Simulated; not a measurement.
**InNi$_{2}$SbO$_{6}$: experiment and calculation**

**Experimental background.**

“Spin and Dipole Ordering in Ni2InSbO6 and Ni2ScSbO6 with corundum-related structure”, 2013, arxiv:1304.0474 reports, for a powder of InNi2SbO6 at 295 K: lattice constant a 5.2168 ± 0.0001 Å; lattice constant c 14.0167 ± 0.0003 Å.

The results are compared with them further down.

All numbers below come from DFT r2SCAN, scalar-relativistic, plane waves, PAW.

Settings: cutoff 500 eV, Γ-centred mesh 6×6×6 on the computed 10-atom cell, Gaussian smearing of 0.02 eV; collinear spin from starting moments 0 -1.77 1.78 0 0 0 0 0 0 0 μB.

Relaxed structure, symmetry kept:

```
In Ni Sb O
1.0
     2.60872    1.50615    4.68054
    -2.60872    1.50615    4.68054
     0.00000   -3.01229    4.68054
In Ni Sb O
1 2 1 6
Direct
  0.20510 0.20510 0.20510
  0.99930 0.99930 0.99930
  0.49389 0.49389 0.49389
  0.69598 0.69598 0.69598
  0.78491 0.08496 0.41273
  0.08496 0.41273 0.78491
  0.41273 0.78491 0.08496
  0.30059 0.88270 0.61622
  0.88270 0.61622 0.30059
  0.61622 0.30059 0.88270
```

```json
{"Space group": "R3 (No. 146)", "Volume per atom": "11.03 Å³", "Formation energy from the elements' standard states (uncorrected)": "-1.496 eV/atom", "Generalised Kohn–Sham band gap": "1.37 eV, indirect from (-0.010, 0.125, -0.490) to Γ", "Löwdin character of the top 1 eV of the valence band": "Ni 3d 69 %, O 2p 28 %", "Löwdin character of the lowest 1 eV of the conduction band": "O 2p 25 %, O 2s 19 %, Sb 5s 17 %, In 5s 17 %, Ni 4s 10 %", "Electron masses at the edge by Cartesian direction of the computed cell, whose vectors are (2.609, 1.506, 4.681), (-2.609, 1.506, 4.681), (0.000, -3.012, 4.681) Å (m_e; degenerate bands sorted by energy; no spin-orbit coupling)": "x: 0.31, 0.31; y: 0.31, 0.31; z: 0.29, 0.29", "Hole masses at the edge by Cartesian direction of the computed cell, whose vectors are (2.609, 1.506, 4.681), (-2.609, 1.506, 4.681), (0.000, -3.012, 4.681) Å (m_e; degenerate bands sorted by energy; no spin-orbit coupling)": "x: 5.4; y: 7.9; z: 3.8", "Bader charges (e)": "In (1 in the cell) 2.00, Ni (1 in the cell) 1.29, Ni (1 in the cell) 1.28, Sb (1 in the cell) 3.01, O (3 in the cell) -1.26, O (3 in the cell) -1.26", "Total moment": "0.00 μB per cell", "Site moments (μB; atoms counted from 1 over the whole cell)": "Ni (atom 2) -1.61, Ni (atom 3) 1.62"}
```

The state reached may not be the lowest one. Spin-orbit coupling is left out, which matters for the bands of heavy elements.

Only this magnetic start was tried.

Against the measured lattice constant a of InNi2SbO6, 5.2168 Å (295 K; powder; the paper above), the calculated 5.217 Å is off by 0.0 %. 2 values of this kind are on record (5.2158 to 5.2168 Å); this one was drawn at random, those with a stated uncertainty first. Against the measured lattice constant c of InNi2SbO6, 14.0167 Å (295 K; powder; the paper above), the calculated 14.042 Å is off by +0.2 %. 2 values of this kind are on record (14.0139 to 14.0167 Å); this one was drawn at random, those with a stated uncertainty first. The calculation is for 0 K without zero-point motion.

Cost: 3 runs of about 17 core-minutes in all, on AMD EPYC 7B13 (Zen 3) (shared hosts).